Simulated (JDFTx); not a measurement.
Crystal: AgI.

```xyz
2
Lattice="0.0000 3.2365 3.2365 3.2365 0.0000 3.2365 3.2365 3.2365 0.0000" Properties=species:S:1:pos:R:3 pbc="T T T"
I     4.8548    4.8548    4.8548
Ag    0.0000    0.0000    0.0000
```

Measurements of this composition are mostly on another form, of space group No. 229.

Base run:

* Program: JDFTx 1.7.0 (patched build)
* Functional: PBEsol
* Potentials or basis: PseudoDojo-SR-PBEsol-0.4.1-standard with smoothed tails
* Cutoff: 1116 eV
* Density cutoff: 8925 eV
* k mesh: 7 × 7 × 7
* Occupations: fermi-dirac, width 0.05 eV
* Spin: no spin polarisation

Its results: band gap on the k mesh 1.20 eV, direct; pressure -0.3 GPa.

Question: The run is repeated on the same cell with these changes: functional from PBEsol to LDA; potentials or basis from PseudoDojo-SR-PBEsol-0.4.1-standard with smoothed tails to PseudoDojo-SR-LDA-0.4.1-standard with smoothed tails; cutoff from 1116 eV to 1170 eV; density cutoff from 8925 eV to 9361 eV. What comes out?

Answer: Band gap on the k mesh 1.05 eV, direct; pressure -1.9 GPa.

Caveats: spin-orbit coupling is left out, which moves the levels of the heavy elements.

Wall time of the runs with 2 atoms in the input: LDA single point, 64 s on one thread of Intel Xeon 6975P-C (Granite Rapids); PBEsol single point, 1.9 min on one thread of Arm Neoverse V2. Launch command: `jdftx -c 1 -i AgI.in -o AgI.out`. Each time covers all that its run computed. The hosts were shared with other jobs, which can slow a run.
